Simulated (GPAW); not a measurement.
# HgS (F-43m) in GPAW: single point with PBE

Aim: the single point of HgS with PBE.

Everything below comes from runs of GPAW 26.7.0. Logs are shortened: lines on timing, memory, paths and dates and some standing lists are left out, and cuts for length are marked. The log counts tension as positive stress, the text compression.

## Step 1: The crystal as given

It takes space group F-43m (No. 216, cubic). The conventional cell has a = 5.852 Å, b = 5.852 Å, c = 5.852 Å, α = 90.00°, β = 90.00°, γ = 90.00°. Around Hg (site symmetry -43m) lie 4 S at 2.53 Å. S (site symmetry -43m) has 4 Hg at 2.53 Å as nearest neighbours.

Measurements of this composition are mostly on another form, of space group No. 152.

## Step 2: Single point, PBE

run.py

```python
from ase.dft.bandgap import bandgap
from ase.io import read, write
from ase.units import GPa
from gpaw import GPAW, PW

atoms = read('HgS.xyz')

calc = GPAW(mode=PW(500),
            xc='PBE',
            kpts={'size': (6, 6, 6), 'gamma': True},
            occupations={'name': 'fermi-dirac', 'width': 0.05},
            nbands=18,
            convergence={'density': 1e-05, 'energy': 1e-05},
            maxiter=100,
            txt='gpaw.txt')
atoms.calc = calc
energy = atoms.get_potential_energy()
forces = atoms.get_forces()
stress = atoms.get_stress()
calc.write('gs.gpw')
write('result.traj', atoms)
print(f'Energy: {energy:.6f} eV')
print('Forces (eV/A):')
print(forces.round(4))
print('Stress (GPa):', (stress / GPa).round(3))
print('Fermi level:', round(calc.get_fermi_level(), 4), 'eV')
print(f'Gap: {bandgap(calc)[0]:.4f} eV, direct: {bandgap(calc, direct=True)[0]:.4f} eV')
```

HgS.xyz

```xyz
2
Lattice="0.0000000000 2.9258500000 2.9258500000 2.9258500000 0.0000000000 2.9258500000 2.9258500000 2.9258500000 0.0000000000" Properties=species:S:1:pos:R:3 pbc="T T T"
Hg     0.0000000000      0.0000000000      0.0000000000
S      4.3887750000      4.3887750000      4.3887750000
```

Potentials or basis: GPAW PAW data sets (gpaw-data 1.2.1), pw.

The run is started by

```console
> OMP_NUM_THREADS=1 python run.py
```

gpaw.txt:

```text
__  _  _
 | _ |_)|_||  |
 |__||  | ||/\| - 26.7.0

Input parameters:
  mode=PW(ecut=500.0),
  convergence={'density': 1e-05, 'energy': 1e-05},
  kpts=MonkhorstPack(size=(6, 6, 6), gamma=True),
  maxiter=100,
  nbands=18,
  occupations=Occupations(name='fermi-dirac', width=0.05),
  xc=XC(name='PBE')

Diagonalizing LCAO Hamiltonian
Converting LCAO to pw mode

                     S

       Hg

Atoms  # Å, Bohr magnetons
|   | symbol |        x |        y |        z |    initial magnetic moments |
|---|--------|----------|----------|----------|-----------------------------|
| 0 |     Hg | 0.000000 | 0.000000 | 0.000000 | ( 0.0000,  0.0000,  0.0000) |
| 1 |      S | 4.388775 | 4.388775 | 4.388775 | ( 0.0000,  0.0000,  0.0000) |

Unit cell  # Å
| periodic |        x |        y |        z |  lengths |    angles |
|----------|----------|----------|----------|----------|-----------|
|      yes | 0.000000 | 2.925850 | 2.925850 | 4.137777 | 60.000000 |
|      yes | 2.925850 | 0.000000 | 2.925850 | 4.137777 | 60.000000 |
|      yes | 2.925850 | 2.925850 | 0.000000 | 4.137777 | 60.000000 |

Number of symmetries: 24
Symmetry operations  # r_c * U_cc + t_c -> r_c
|    | kind |            matrix            |
|----|------|------------------------------|
|  0 |  E   |  1, 0, 0,  0, 1, 0,  0, 0, 1 |
|  1 |  σ   |  1, 0, 0,  0, 0, 1,  0, 1, 0 |
|  2 |  σ   |  1, 0,-1,  0, 1,-1,  0, 0,-1 |
|  3 |  C3  |  1, 0,-1,  0, 0,-1,  0, 1,-1 |
|  4 |  C3  |  1,-1, 0,  0,-1, 1,  0,-1, 0 |
|  5 |  σ   |  1,-1, 0,  0,-1, 0,  0,-1, 1 |
|  6 |  σ   |  0, 1, 0,  1, 0, 0,  0, 0, 1 |
|  7 |  C3  |  0, 1, 0,  0, 0, 1,  1, 0, 0 |
|  8 |  C2  |  0, 1,-1,  1, 0,-1,  0, 0,-1 |
|  9 |  S4  |  0, 1,-1,  0, 0,-1,  1, 0,-1 |
| 10 |  C3  |  0, 0, 1,  1, 0, 0,  0, 1, 0 |
| 11 |  σ   |  0, 0, 1,  0, 1, 0,  1, 0, 0 |
| 12 |  S4  |  0, 0,-1,  1, 0,-1,  0, 1,-1 |
| 13 |  C3  |  0, 0,-1,  0, 1,-1,  1, 0,-1 |
| 14 |  S4  |  0,-1, 1,  1,-1, 0,  0,-1, 0 |
| 15 |  C2  |  0,-1, 1,  0,-1, 0,  1,-1, 0 |
| 16 |  C3  |  0,-1, 0,  1,-1, 0,  0,-1, 1 |
| 17 |  S4  |  0,-1, 0,  0,-1, 1,  1,-1, 0 |
| 18 |  S4  | -1, 1, 0, -1, 0, 1, -1, 0, 0 |
| 19 |  C3  | -1, 1, 0, -1, 0, 0, -1, 0, 1 |
| 20 |  C3  | -1, 0, 1, -1, 1, 0, -1, 0, 0 |
| 21 |  S4  | -1, 0, 1, -1, 0, 0, -1, 1, 0 |
| 22 |  σ   | -1, 0, 0, -1, 1, 0, -1, 0, 1 |
| 23 |  C2  | -1, 0, 0, -1, 0, 1, -1, 1, 0 |

BZ-sampling:
  Number of BZ points: 216
  Number of IBZ points: 16

  Monkhorst-Pack size: [6, 6, 6]
  Monkhorst-Pack shift: [0.08333333333333333, 0.08333333333333333, 0.08333333333333333]

K-points  # in reciprocal-cell coordinates
|     |                                coordinates |     weight |
|-----|--------------------------------------------|------------|
|   0 | (  0.00000000,   0.00000000,   0.00000000) | 0.00462963 |
|   1 | (  0.16666667,   0.16666667,   0.00000000) | 0.02777778 |
|   2 | (  0.16666667,   0.16666667,   0.16666667) | 0.03703704 |
|   3 | (  0.33333333,   0.16666667,   0.16666667) | 0.05555556 |
|   4 | (  0.33333333,   0.33333333,  -0.33333333) | 0.05555556 |
|   5 | (  0.33333333,   0.33333333,   0.00000000) | 0.02777778 |
|   6 | (  0.33333333,   0.33333333,   0.16666667) | 0.11111111 |
|   7 | (  0.33333333,   0.33333333,   0.33333333) | 0.03703704 |
|   8 | (  0.50000000,   0.33333333,  -0.33333333) | 0.11111111 |
|   9 | (  0.50000000,   0.33333333,  -0.16666667) | 0.05555556 |
| ... |                                            |            |
|  15 | (  0.50000000,   0.50000000,   0.50000000) | 0.01851852 |

Plane wave coefficients: 1303
Cutoff: 500.0 eV

Spin-components: 1 (collinear spins)
Bands:           18
Projectors:      11
Spin-degeneracy: 2
Datatype:        complex128

Parallelization:
  kpt:    1
  domain: 1
  band:   1

Density:
  Valence electrons: 24.0
  Components: 1
  Grid points: [24 24 24]
  Charge: 0.0  # |e|

Potential:
  Grid points: [24 24 24]

species:
  Hg:
    name:    Mercury
    Z:       80.0
    valence: 18
    core:    62
    charge:  0.0  # [|e|]
    compensation charges:
      type: gauss
      rc: 0.41  # [Å]
      lmax: 2
    cutoffs:
      filter: 2.17  # [Å]
      core: 2.06  # [Å]
    projectors
    | kind |    occ | energy [eV] | rcut [Å] |
    |------|--------|-------------|----------|
    |   6s |  2.000 |      -6.783 |    1.307 |
    |   5p |  6.000 |     -66.572 |    1.291 |
    |   6p |  0.000 |      -1.056 |    1.291 |
    |   5d | 10.000 |      -9.891 |    1.302 |
    |    s |        |      20.429 |    1.307 |
    |    d |        |      17.320 |    1.302 |

    Using partial waves for Hg as LCAO basis

  S:
    name:    Sulfur
    Z:       16.0
    valence: 6
    core:    10
    charge:  0.0  # [|e|]
    compensation charges:
      type: gauss
      rc: 0.24  # [Å]
      lmax: 2
    cutoffs:
      filter: 1.77  # [Å]
      core: 1.66  # [Å]
    projectors
    | kind |    occ | energy [eV] | rcut [Å] |
    |------|--------|-------------|----------|
    |   3s |  2.000 |     -17.254 |    0.974 |
    |   3p |  4.000 |      -7.008 |    0.979 |
    |    s |        |       9.957 |    0.974 |
    |    p |        |      20.203 |    0.979 |
    |    d |        |       0.000 |    0.900 |

    Using partial waves for S as LCAO basis

Reference energy: -544013.398625  # eV

eigensolver:
  PPCG
  Converge bands: occupied
  niter=2

density mixing:
  MSR1-Mixer
  Pratt-step length: 0.05
  Maximum mixing coefficient: 0.75
  Old densities: 10
  SVD Regularization: 0.005
  Good broyden scale: 1.0
  Trust region scale: 1.0
  Backstep threshold: 4.0
  History deletion threshold: 6.0
  Fourier metric: weight=20.0, sigma=0.015

occupation numbers:
  Fermi-Dirac:
    width: 0.0500  # eV

poisson solver:
  ecut: 4000.0  # eV

xc functional:
  name: PBE with 2 nearest neighbor stencil

convergence criteria:
- Maximum integral of absolute [dens]ity change: 1e-05 electrons / valence electron
- Maximum [total energy] change in last 3 cyles: 1e-05 eV / valence electron
- Maximum integral of absolute [eigenst]ate change: 4e-08 eV^2 / valence electron
maximum number of iterations: 100

SCF iterations
|iter     | |      energy | eigst |  dens |
|---------|-|-------------|-------|-------|
|iter:   1| |   -5.620524 | -0.12 |       |
|iter:   2| |   -5.535385 | -1.92 | -1.29 |
|iter:   3| |   -5.281809 | -1.58 | -1.34 |
|iter:   4| |   -5.294777 | -2.52 | -1.87 |
|iter:   5| |   -5.301208 | -3.12 | -2.24 |
|iter:   6| |   -5.301929 | -4.26 | -2.98 |
|iter:   7| |   -5.302022 | -4.93 | -3.58 |
|iter:   8| |   -5.302023c| -6.55 | -4.22 |
|iter:   9| |   -5.302023c| -7.50c| -4.90 |
|iter:  10| |   -5.302023c| -8.05c| -5.69c|

Converged in 10 steps
Energy contributions relative to reference atoms: (reference = -544013.398625)

Energy contributions:
  Kinetic:          33.562412
  Coulomb:         -27.932696
  Zero:             -2.139496
  External:          0.000000
  Xc:               -8.791736
  Entropy:          -0.001015
  Spinorbit:         0.000000
  ----------------------------
  Free energy:      -5.302530
  Extrapolated:     -5.302023

dipole moment: (-17.278488, -17.278488, -17.278488)  # |e|*Ang

Fermi level: 4.448
Eigenvalues  # (at kpt = [0.000, 0.000, 0.000])
| band index |      eig [eV] | occ [0-2] |
|------------|---------------|-----------|
|          0 |       -58.389 |     2.000 |
|        ... |               |           |
|          5 |        -2.789 |     2.000 |
|          6 |        -2.789 |     2.000 |
|          7 |        -1.908 |     2.000 |
|          8 |        -1.908 |     2.000 |
|          9 |         4.063 |     1.999 |
|         10 |         4.409 |     1.363 |
|         11 |         4.409 |     1.363 |
|         12 |         4.409 |     1.363 |
|         13 |        10.424 |     0.000 |
|         14 |        10.424 |     0.000 |
|         15 |        10.424 |     0.000 |
|         16 |        14.508 |     0.000 |
|         17 |        15.853 |     0.000 |

No gap
No difference between direct/indirect transitions

Forces  # eV/Ang
|       x |        y |        z |
|---------|----------|----------|
| 0.00000 |  0.00000 | -0.00000 |  # Hg   0
| 0.00000 | -0.00000 |  0.00000 |  # S    1

Stress tensor  # eV/Ang^3
|         x |         y |         z |
|-----------|-----------|-----------|
| -0.029652 |  0.000000 |  0.000000 |
|  0.000000 | -0.029652 |  0.000000 |
|  0.000000 |  0.000000 | -0.029652 |

# Writing to gs.gpw (mode='')
```

It took 8.3 s on 1 thread of AMD EPYC 7R13 (Zen 3), shared host; peak memory 0.15 GiB.

What came out:

* Free energy: -5.3025 eV
* Pressure: 4.8 GPa
* Band gap on the k mesh: none (metal or under the smearing width)

Levels at points of the mesh, in eV from the Fermi level:
```csv
k point,band 10,band 11,band 12,band 13,band 14
"(0.00, 0.00, 0.00)",-0.38,-0.04,-0.04,-0.04,5.98
"(0.50, 0.50, 0.00)",-4.87,-2.38,-2.38,3.29,3.39
"(0.50, 0.50, 0.50)",-5.51,-1.02,-1.02,1.66,6.71
```

Caveat: the cutoff is short for stress and forces, so pressures can be off by a GPa or more.
